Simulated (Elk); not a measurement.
ZnSe (Stilleite):

```xyz
2
Lattice="0.0000 2.8338 2.8338 2.8338 0.0000 2.8338 2.8338 2.8338 0.0000" Properties=species:S:1:pos:R:3 pbc="T T T"
Se    4.2507    4.2507    4.2507
Zn    0.0000    0.0000    0.0000
```

Base run:

* Program: Elk 11.2.3 (patched build)
* Functional: TB-mBJ
* Potentials or basis: APW+lo
* rgkmax: 8
* k mesh: 8 × 8 × 8
* Occupations: fermi-dirac, width 0.05 eV
* Spin: no spin polarisation

Its results: band gap on the k mesh 2.85 eV, direct.

Task: The run is repeated on the same cell with these changes: functional from TB-mBJ to PBE; tasks from [0, 21] to [0]. What comes out?

Result: Band gap on the k mesh 1.28 eV, direct.

Caveats: this is a model potential without an energy functional, so only levels have meaning (some runs).

Not every run made on this cell is shown here.

Of two timed runs behind this (inputs of 2 atoms), the shorter took 55 s of wall time and the longer 2.4 min, on 2 to 4 threads of Arm Neoverse V2 or Intel Xeon at 2.5 GHz (Skylake/Cascade Lake). The hosts were shared with other jobs.
